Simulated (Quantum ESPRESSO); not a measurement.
## LaP under changes of volume

One of the cells (27.339 Å³/atom); the others are scaled copies at fixed shape and fractional positions:

```xyz
2
Lattice="0.0000 3.0125 3.0125 3.0125 0.0000 3.0125 3.0125 3.0125 0.0000" Properties=species:S:1:pos:R:3 pbc="T T T"
La    0.0000    0.0000    0.0000
P     3.0125    3.0125    3.0125
```

| Quantity | Value |
| --- | --- |
| Program | Quantum ESPRESSO 7.5 |
| Functional | r2SCAN |
| Potentials or basis | SG15 PBE 1.2 |
| Cutoff | 952 eV |
| Density cutoff | 3810 eV |
| k mesh | 6 × 6 × 6 |
| Occupations | fermi-dirac, width 0.05 eV |
| Spin | no spin polarisation |

```tsv
volume (Å³/atom)	energy over the lowest point (meV/atom)	pressure (GPa)
25.699	48.37	7.5
26.245	26.51	5.3
26.792	11.60	3.4
27.339	2.97	1.7
27.886	0.00	0.1
28.432	2.14	-1.3
28.979	?	?
```

Task: What does the run at 28.979 Å³/atom give?

Result: Energy over the lowest point 8.90 meV/atom; pressure -2.6 GPa.

Worked out: A Birch-Murnaghan fit of order 3 (a polynomial in V^(-2/3)) to the other rows has its minimum at 27.92 Å³/atom with B0 = V·E''(V) = 76 GPa and B' = 4.3. It gives 8.88 meV/atom at 28.979 Å³/atom, against the run's 8.90, and -dE/dV = -2.6 GPa, against -2.6.

Energies are extrapolated to zero smearing.

Caveats: the potentials were made for another functional, which shifts forces and pressure.

Timing: 7 timed runs behind this (r2SCAN single point; inputs of 2 atoms) needed 2.5 to 2.9 min of wall time each (median 2.8 min), on 4 MPI ranks of AMD EPYC 7R43 (Zen 3). Launch command: `OMP_NUM_THREADS=1 mpirun -n 4 pw.x -nk 4 -in pw.in > pw.out`. The hosts were shared with other jobs, which can slow a run.
